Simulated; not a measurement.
The system is Ga2O3.

```xyz
10
Lattice="2.4912 1.4383 4.4777 -2.4912 1.4383 4.4777 0.0000 -2.8766 4.4777" Properties=species:S:1:pos:R:3 pbc="T T T"
Ga   -0.1133   -0.2406    5.0799
Ga   -0.1917    0.0868    2.0298
Ga   -0.0264    0.1613    8.6532
Ga   -0.1216   -0.0812   11.3591
O    -0.9106    1.4238    7.9220
O    -0.6266   -1.3817    7.7772
O     1.9229    0.0227    7.7991
O     1.2094   -1.4858    5.6112
O     0.8079    1.6047    5.3905
O    -1.9499   -0.1102    5.5432
```

```yaml
Program: an electronic-structure code
Task: relaxation of cell and atoms
Functional: r2SCAN
Dispersion: D3(BJ)
Potentials_or_basis: built-in PAW
Cutoff: "500 eV (not typed: the program's choice for these potentials)"
k_mesh: 7 × 7 × 7
Occupations: fermi-dirac, width 0.05 eV
Spin: no spin polarisation
```

At the start: volume 9.63 Å³/atom.

Task: Where does the relaxation end?

Result: It ends after 7 steps and the volume is 9.57 Å³/atom (-0.6 %); space group R-3c (No. 167, to 0.05 Å).

Step by step:
```
step  energy change (eV)  largest force (eV/Å)  volume (Å³)
   1              0.0000                6.8606        96.27
   2             -2.4884                3.7962        98.12
   3             -3.6039                1.0328        94.28
   4             -3.7201                0.0622        95.75
   5             -3.7212                0.0198        95.69
   6             -3.7213                0.0009        95.70
   7             -3.7208                0.0008        95.70
```

Final structure:
```cif
data_structure
_symmetry_space_group_name_H-M 'P 1'
_symmetry_Int_Tables_number 1
_cell_length_a 5.3104
_cell_length_b 5.3107
_cell_length_c 5.3109
_cell_angle_alpha 55.841
_cell_angle_beta 55.843
_cell_angle_gamma 55.845
_cell_volume 95.70
loop_
_atom_site_label
_atom_site_type_symbol
_atom_site_fract_x
_atom_site_fract_y
_atom_site_fract_z
_atom_site_occupancy
Ga1 Ga 0.35540 0.35541 0.35542 1
Ga2 Ga 0.14459 0.14458 0.14458 1
Ga3 Ga 0.64460 0.64459 0.64457 1
Ga4 Ga 0.85540 0.85542 0.85543 1
O1 O 0.55362 0.94638 0.25000 1
O2 O 0.25000 0.55363 0.94638 1
O3 O 0.94637 0.25001 0.55362 1
O4 O 0.44638 0.05363 0.75000 1
O5 O 0.75000 0.44637 0.05362 1
O6 O 0.05363 0.74999 0.44639 1
```

Caveat: the plane-wave basis is chosen anew once the cell has moved, so the energies of steps on either side of that aren't comparable; the PAW data sets come from PBE, with cores solved anew for the run's functional, which leaves a small shift of forces and pressure; the dispersion damping was fitted for another functional or another form of the correction.

Timing: the r2SCAN+D3(BJ) cell relaxation behind this (10 atoms in its input) needed 5.8 min (wall time) on 4 threads of Arm Neoverse V2, with a peak memory of 1.3 GiB. Command: `dft run input.yaml --threads 4 --pin off --max-ram 11264MiB --backend cpu --events-out ev --progress --plain --runs-dir out`. The host was shared, so the time is rough. The program was a development build.
